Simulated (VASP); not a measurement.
Runs of VASP 6.6.1 on AgO. The structure is monoclinic, space group C2/c (No. 15). Conventional cell: a = 4.751 Å, b = 4.357 Å, c = 5.576 Å, α = 90.00°, β = 90.65°, γ = 90.00°. Ag (site symmetry -1) has 4 O at 2.13 Å as nearest neighbours. O (site symmetry 2) is surrounded by 4 Ag at 2.13 Å. The cell comes from a database or a generator and needn't be the stable form of this composition.

```tsv
task	level	potentials or basis	cell	k mesh	cutoff (eV)	gap on the mesh (eV)	pressure (GPa)	relaxed volume (Å³/atom)
relaxation of cell and atoms	PBEsol	VASP PAW PBE potentials, release 64 (Ag, O)	relaxed	14 × 14 × 8	600	none	0.0	14.25
relaxation of cell and atoms	LDA	VASP PAW LDA potentials, release 64 (Ag, O)	relaxed	14 × 14 × 8	600	none	0.0	(b)
relaxation of cell and atoms	PBEsol	VASP PAW PBE potentials, release 64 (Ag, O_s)	relaxed	14 × 14 × 8	480	none	0.0	14.27
relaxation of cell and atoms	PBEsol	VASP PAW PBE potentials, release 64 (Ag, O)	relaxed	14 × 14 × 8	580	none	0.0	14.25
relaxation of cell and atoms	RPBE	VASP PAW PBE potentials, release 64 (Ag, O)	relaxed	14 × 14 × 8	600	none	0.0	(a)
relaxation of cell and atoms	PBEsol	VASP PAW PBE potentials, release 64 (Ag, O)	relaxed	6 × 6 × 4	600	none	0.0	14.22
single point	PBEsol	VASP PAW PBE potentials, release 64 (Ag, O)	as given	14 × 14 × 8	520	none	-2.4	-
```

Alike in all rows: no spin polarisation; smearing gaussian 0.1 eV.

Task: Fill in the values left out.

Result: (a) 15.71; (b) 13.74.

Caveats: the PAW data sets were made with another functional, which shifts forces and pressure a little (some runs).

A k mesh can miss the band edges, and the runs leave out spin-orbit coupling on Ag.

A gap of «none» marks a metal or a gap under the smearing width.

Runs at the PBE level aren't shown here.

Wall-clock times with 4 atoms in the input: PBEsol single point, 4.4 min; PBEsol cell relaxation (4 runs), 9.7 to 64 min each; RPBE cell relaxation, 63 min; LDA cell relaxation, 72 min. They ran on one MPI rank of Intel Xeon 6975P-C (Granite Rapids). Launch command: `mpirun -np 1 vasp_std > vasp.out`. Each time covers all that its run computed. The hosts were shared with other jobs, which can slow a run.
